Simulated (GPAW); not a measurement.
Here is a GPAW 26.7.0 calculation.

Contents of run.py:

```python
from ase import Atoms
from ase.dft.bandgap import bandgap
from ase.io import write
from ase.units import GPa
from gpaw import GPAW, PW, setup_paths

setup_paths.insert(0, '.')

atoms = Atoms(['Zr', 'Se', 'S'],
              cell=[[3.7500238339, 0.0, 0.0],
                    [-1.8750119169, 3.2476159049, 0.0],
                    [0.0, 0.0, 6.2348208942]],
              scaled_positions=[[0.0, 0.0, 0.01250955],
                                [0.6666666667, 0.3333333333, 0.75337843],
                                [0.3333333333, 0.6666666667, 0.23411203]],
              pbc=True)

calc = GPAW(mode=PW(600),
            xc='PBEsol',
            kpts={'size': (7, 7, 4), 'gamma': True},
            occupations={'name': 'fermi-dirac', 'width': 0.05},
            setups={'Zr': ':d,3.0'},
            nbands=24,
            convergence={'density': 1e-05, 'energy': 1e-05},
            maxiter=150,
            txt='gpaw.txt')
atoms.calc = calc
energy = atoms.get_potential_energy()
forces = atoms.get_forces()
stress = atoms.get_stress()
calc.write('gs.gpw')
write('result.traj', atoms)
print(f'Energy: {energy:.6f} eV')
print('Forces (eV/A):')
print(forces.round(4))
print('Stress (GPa):', (stress / GPa).round(3))
print('Fermi level:', round(calc.get_fermi_level(), 4), 'eV')
print(f'Gap: {bandgap(calc)[0]:.4f} eV, direct: {bandgap(calc, direct=True)[0]:.4f} eV')

path = atoms.cell.bandpath('GMKGALHA,LM,KH', npoints=80, eps=1e-4)
bs_calc = calc.fixed_density(kpts=path, symmetry='off', nbands=39,
                             convergence={'bands': 'CBM+6.0', 'eigenstates': 1e-6}, txt='bands.txt')
bs = bs_calc.band_structure()
bs.write('bs.json')
print(f'Gap on the path: {bandgap(bs_calc)[0]:.4f} eV')
```

Potentials or basis: PAW data sets generated in the run's folder for this functional, pw.

Launch:

```console
$ gpaw-setup -f PBEsol S Se Zr
$ OMP_NUM_THREADS=1 python run.py
```

Question: What does it give for the largest force?

Answer: 0.131 eV/Å.

Question: What does it give for the band gap on the k mesh?

Answer: 1.10 eV, indirect (least direct gap 1.82 eV).

Question: Estimate the band gap along the path.

Answer: 1.06 eV, indirect (least direct gap 1.82 eV).

Levels at the corners of the path, in eV from the valence-band top:
| point | band 8 | band 9 | band 10 | band 11 | band 12 | band 13 | band 14 | band 15 | band 16 | band 17 |
| --- | --- | --- | --- | --- | --- | --- | --- | --- | --- | --- |
| Γ | -2.84 | -2.84 | -0.20 | 0.00 | 0.00 | 1.82 | 1.82 | 2.50 | 4.72 | 4.77 |
| M | -2.94 | -2.60 | -2.51 | -1.87 | -1.19 | 1.19 | 3.55 | 3.77 | 5.36 | 5.46 |
| K | -3.66 | -3.24 | -2.30 | -2.00 | -1.75 | 2.47 | 3.09 | 3.58 | 4.49 | 4.77 |
| Γ | -2.84 | -2.84 | -0.20 | 0.00 | 0.00 | 1.82 | 1.82 | 2.50 | 4.72 | 4.77 |
| A | -2.82 | -2.82 | -1.82 | -0.10 | -0.10 | 1.80 | 1.80 | 2.75 | 5.05 | 5.05 |
| L | -3.43 | -2.69 | -2.35 | -1.04 | -1.02 | 1.06 | 3.52 | 3.78 | 5.09 | 5.10 |
| H | -3.49 | -3.41 | -2.16 | -1.91 | -1.86 | 2.57 | 2.94 | 3.15 | 4.97 | 5.42 |
| A | -2.82 | -2.82 | -1.82 | -0.10 | -0.10 | 1.80 | 1.80 | 2.75 | 5.05 | 5.05 |
| L | -3.43 | -2.69 | -2.35 | -1.04 | -1.02 | 1.06 | 3.52 | 3.78 | 5.09 | 5.10 |
| M | -2.94 | -2.60 | -2.51 | -1.87 | -1.19 | 1.19 | 3.55 | 3.77 | 5.36 | 5.46 |
| K | -3.66 | -3.24 | -2.30 | -2.00 | -1.75 | 2.47 | 3.09 | 3.58 | 4.49 | 4.77 |
| H | -3.49 | -3.41 | -2.16 | -1.91 | -1.86 | 2.57 | 2.94 | 3.15 | 4.97 | 5.42 |

Caveat: this functional lacks dispersion, which binds the layers, so the pressure and a relaxed spacing across them are unreliable.

Time and hardware: the PBEsol+U band structure behind this (3 atoms in its input) needed 2.1 min of wall time on one thread of Arm Neoverse V1. The host was shared with other jobs, which can slow a run.
